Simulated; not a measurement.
A run of the program is set up as follows.

File input.yaml:

```yaml
crystal:
  lattice:
    - [-1.69153447, 1.69153447, 2.05847399]
    - [1.69153447, -1.69153447, 2.05847399]
    - [1.69153447, 1.69153447, -2.05847399]
  atoms:
    - { symbol: H, position: [0.09013771, 0.09013771, 0.0] }
    - { symbol: H, position: [0.90986229, 0.90986229, 0.0] }
hamiltonian:
  xc: blyp
  pseudopotentials: { kind: paw }
kpoints:
  mp_grid: { grid: [11, 11, 11] }
scf:
  occupations: { method: fermi_dirac, width: 0.05 }
output:
  forces: true
  stress: true
  eigenvalues: true
relax:
  f_tol: 0.01
  max_steps: 40
  cell: { stress_tol: 0.05 }
```

Potentials or basis: built-in PAW.

Launch:

```sh
$ dft run input.yaml --threads 2 --pin off --max-ram 5632MiB --backend cpu --events-out ev --progress --plain --runs-dir out
```

(1) Predict the space group after relaxing (to 0.05 Å).

(2) What does it give for the relaxed cell?

(3) What does it give for the relaxed volume?

(4) Predict the band gap on the k mesh.

Answers

(1) I4/mmm (No. 139).

(2) a = 4.443 Å, b = 4.443 Å, c = 4.443 Å, α = 115.37°, β = 115.37°, γ = 98.23°.

(3) 32.81 Å³/atom.

(4) 10.00 eV, indirect (least direct gap 10.10 eV).

Caveat: the potentials were made for another functional, which shifts forces and pressure; the volume moved by over 15 %; odd divisions of the mesh miss points on the zone boundary, where band edges often lie, so the gap on the mesh can be too wide; the plane-wave basis is chosen anew once the cell has moved, so the energies of steps on either side of that aren't comparable.

The BLYP cell relaxation behind this (2 atoms in its input) took 20 s of wall time on 2 threads of Arm Neoverse V2, with a peak memory of 0.32 GiB. The host was shared, and the program was a development build.
